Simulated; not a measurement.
Take a crystal in which S has been replaced by Se on all its sites, with the cell rescaled by a rough guess (in some cases also distorted within its space group) and nothing relaxed:

```
CELL_PARAMETERS angstrom
2.04693 1.18179 7.42573
-2.04693 1.18179 7.42573
0.00000 -2.36359 7.42573
ATOMIC_POSITIONS crystal
K 0.00000 0.00000 0.00000
Y 0.50000 0.50000 0.50000
Se 0.23444 0.23444 0.23444
Se 0.76556 0.76556 0.76556
```

Computed with an electronic-structure code, DFT PBE, scalar-relativistic, plane waves, PAW.

Plane waves to 420 eV, a k mesh through Γ of 9×9×9 on the computed 4-atom cell and Gaussian smearing (0.02 eV); no spin polarisation.

Q: What pressure does the cell carry?

A: The pressure is 5.2 GPa (positive in compression), so the cell would expand.

Q: Is it a metal on this mesh?

A: No: the gap is 1.88 eV, the least direct gap 2.73 eV.

Q: What is its energy against the elements in their standard states?

A: -1.743 eV/atom at this unrelaxed geometry, with the elements in the same functional.

An odd mesh misses points on the zone edge, so a gap read on it can be too wide.

Timing: 4 timed runs behind this took 4.4 to 13 s of wall time each, on one thread (processor not recorded). For example: PBE single point, 13 s. The program was a development build.
